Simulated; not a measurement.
Computed properties of HfIr3

```
CELL_PARAMETERS angstrom
3.92600 0.00000 0.00000
0.00000 3.92600 0.00000
0.00000 0.00000 3.92600
ATOMIC_POSITIONS crystal
Hf 0.00000 0.00000 0.00000
Ir 0.00000 0.50000 0.50000
Ir 0.50000 0.00000 0.50000
Ir 0.50000 0.50000 0.00000
```

Atoms are numbered in the order listed.

The cell comes from COD entry 1522740, which wasn't checked; take it as a given geometry.

Spin polarisation is left out, and whether a magnetic state lies lower isn't shown here.

No spin–orbit coupling, which matters for the heavy atoms here.

Methods: DFT, PBE, all-electron LAPW, scalar-relativistic; DFT, PBE, PAW with the program's default frozen-core files, scalar-relativistic.

For LAPW: a Γ-centred 11×11×11 k mesh, Fermi–Dirac smearing of 0.05 eV, basis error target 1 meV/atom, no spin polarisation. PAW takes a cutoff of 420 eV at this cell. The runs share mesh, smearing and spin set-up. Values come from LAPW unless marked.

* Pressure at this cell: 9.52 GPa
* Band gap: none: with an odd electron count and no spin polarisation the bands can't all be full, a metal in this set-up (spin order or a larger cell could open a gap)
* Density of states at the Fermi level (0.2 eV bin): 2.66 states/eV per cell
* Löwdin charges (with 0.56 e of the cell spilling out of the atomic basis, so their sizes and signs hang on that basis): Hf1 -0.14, Ir2 0.23 e
* Bader charges (from the PAW run): Hf1 +1.77, Ir2 -0.59 e
* Volume per atom: 102.1 bohr³

Run times: of two timed runs behind this (inputs of 4 atoms), the shorter took 61 s of wall time and the longer 3.4 min, on one thread (processor not recorded). The program was a development build.
